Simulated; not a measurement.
Crystal: CoSn2.

```
CELL_PARAMETERS angstrom
-3.18250 3.18250 2.72850
3.18250 -3.18250 2.72850
3.18250 3.18250 -2.72850
ATOMIC_POSITIONS crystal
Sn 0.84200 0.65800 0.50000
Sn 0.34200 0.84200 0.18400
Sn 0.15800 0.34200 0.50000
Sn 0.65800 0.15800 0.81600
Co 0.75000 0.75000 0.00000
Co 0.25000 0.25000 0.00000
```

Base run:

```yaml
Program: an electronic-structure code
Functional: PBEsol
Potentials_or_basis: built-in PAW
Cutoff: "420 eV (not typed: the program's choice for these potentials)"
k_mesh: 6 × 6 × 6
Occupations: fermi-dirac, width 0.05 eV
Spin: collinear spin, ferromagnetic start
Starting_moments: "[0.0, 0.0, 0.0, 0.0, 2.5, 2.5] μB"
Fixed_moment: 5 μB
```

Its results: pressure 4.9 GPa; site moments Sn +0.15; Co +1.86 μB; largest force 0.549 eV/Å.

**Question.** After a change of settings the same cell gave: pressure -3.5 GPa; site moments Sn +0.01; Co +0.46 μB; largest force 0.854 eV/Å. Which change was it?
A. fixed moment from 5 μB to 6 μB; moments at the start from [0.0, 0.0, 0.0, 0.0, 2.5, 2.5] to [0.0, 0.0, 0.0, 0.0, 3.0, 3.0]
B. fixed moment from 5 μB to 4 μB; moments at the start from [0.0, 0.0, 0.0, 0.0, 2.5, 2.5] to [0.0, 0.0, 0.0, 0.0, 2.0, 2.0]
C. fixed moment from 5 μB to 8 μB; moments at the start from [0.0, 0.0, 0.0, 0.0, 2.5, 2.5] to [0.0, 0.0, 0.0, 0.0, 4.0, 4.0]
D. fixed moment from 5 μB to 1 μB; moments at the start from [0.0, 0.0, 0.0, 0.0, 2.5, 2.5] to [0.0, 0.0, 0.0, 0.0, 0.5, 0.5]

**Answer.** D.

Caveats: the total moment is fixed, so each spin has its own Fermi level; the PAW data sets come from PBE, with cores solved anew for the run's functional, which leaves a small shift of forces and pressure; the thresholds are loose for stress.

Cost: 7 timed runs behind this (PBEsol single point; inputs of 6 atoms) needed 27 to 40 s of wall time each (median 30 s), on 2 threads of Arm Neoverse N1. Launch command: `dft run input.yaml --threads 2 --pin off --max-ram 5632MiB --backend cpu --events-out ev --progress --plain --runs-dir out`. The hosts were shared, so the times are rough. The program was a development build.
